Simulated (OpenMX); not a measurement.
LiBr:

```
Br Li
1.0
     0.00000    2.75065    2.75065
     2.75065    0.00000    2.75065
     2.75065    2.75065    0.00000
Br Li
1 1
Direct
  0.50000 0.50000 0.50000
  0.00000 0.00000 0.00000
```

```yaml
Program: OpenMX 3.8.5
Task: single point
Functional: PBE
Potentials_or_basis: OpenMX 2013 PBE set, Br7.0-s3p2d2, Li8.0-s3p2, grid cutoff 260 Ry
k_mesh: 9 × 9 × 9
Occupations: fermi-dirac, width 0.05 eV
Spin: no spin polarisation
```

On this cell: pressure 0.4 GPa; largest force zero by symmetry; band gap on the k mesh 4.99 eV, direct.

The same run follows on a disturbed copy (atoms moved at random, drawn with an rms of 0.05 Å):

```
Br Li
1.0
     0.00000    2.75065    2.75065
     2.75065    0.00000    2.75065
     2.75065    2.75065    0.00000
Br Li
1 1
Cartesian
  2.8055 2.7223 2.7286
  -0.0218 0.0482 0.0323
```

Task: What changes?

Result: The energy moves by +1.6 meV/atom; pressure 0.6 GPa; largest force 0.078 eV/Å; band gap on the k mesh 4.98 eV, direct.

Forces in eV/Å, atoms in the order of the input:
```
Br  -0.046  0.047  0.032
Li   0.069 -0.018 -0.033
```

The forces don't sum to zero, so they hold noise of the program's grid.

Caveats: an odd mesh through Γ misses points on the zone boundary, where band edges often lie; the basis of atomic orbitals isn't converged, which shifts pressures, moduli and gaps.

Time and hardware: two timed runs behind this (PBE single point; inputs of 2 atoms) took 44 s of wall time each, on one thread of Arm Neoverse V1. Launch command: `openmx LiBr.dat -nt 1 > LiBr.std`. The hosts were shared, so the times are rough.
